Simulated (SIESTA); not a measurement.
MgTe:

```
Te Mg
1.0
     0.00000    2.97240    2.97240
     2.97240    0.00000    2.97240
     2.97240    2.97240    0.00000
Te Mg
1 1
Cartesian
  2.9724 2.9724 2.9724
  0.0000 0.0000 0.0000
```

The cell comes from a database or a generator and needn't be the stable form of this composition.

| Quantity | Value |
| --- | --- |
| Program | SIESTA 5.4.2 |
| Task | single point |
| Functional | PBE |
| Potentials or basis | PseudoDojo 0.4 standard (PBE files) |
| Basis | DZP (energy shift 0.002 Ry) |
| Grid cutoff | 800 Ry |
| Energy shift | 0.002 Ry |
| k mesh | 8 × 8 × 8 |
| Occupations | fermi-dirac, width 0.05 eV |
| Spin | no spin polarisation |

On this cell: pressure 2.6 GPa; largest force zero by symmetry; band gap on the k mesh 0.29 eV, indirect (least direct gap 2.11 eV).

The same run follows on a disturbed copy (atoms moved at random, drawn with an rms of 0.05 Å):

```xyz
2
Lattice="0.0000 2.9724 2.9724 2.9724 0.0000 2.9724 2.9724 2.9724 0.0000" Properties=species:S:1:pos:R:3 pbc="T T T"
Te    2.9872    2.9819    2.9882
Mg    0.0321    0.0427   -0.0239
```

Question: What changes?

Answer: The energy moves by +1.7 meV/atom; pressure 2.6 GPa; largest force 0.124 eV/Å; band gap on the k mesh 0.29 eV, indirect (least direct gap 2.11 eV).

Forces on the atoms (eV/Å):
```
Te   0.037  0.074 -0.090
Mg  -0.034 -0.073  0.095
```

Stress tensor (GPa, compression positive):
```
2.59 0.00 0.02
0.00 2.65 0.02
0.02 0.02 2.69
```

Caveats: semicore shells carry a single zeta, which can move pressures by several GPa and volumes by a few percent; spin-orbit coupling is left out, which moves the levels of the heavy elements; the basis of atomic orbitals isn't converged, which shifts pressures, moduli and gaps.

A k mesh can miss the band edges.

Timing: two timed runs behind this (PBE single point; inputs of 2 atoms) needed 26 s of wall time each, on one thread of Arm Neoverse V1. Launch command of the longer: `siesta MgTe.fdf > MgTe.out 2>&1`. The hosts were shared, so the times are rough.
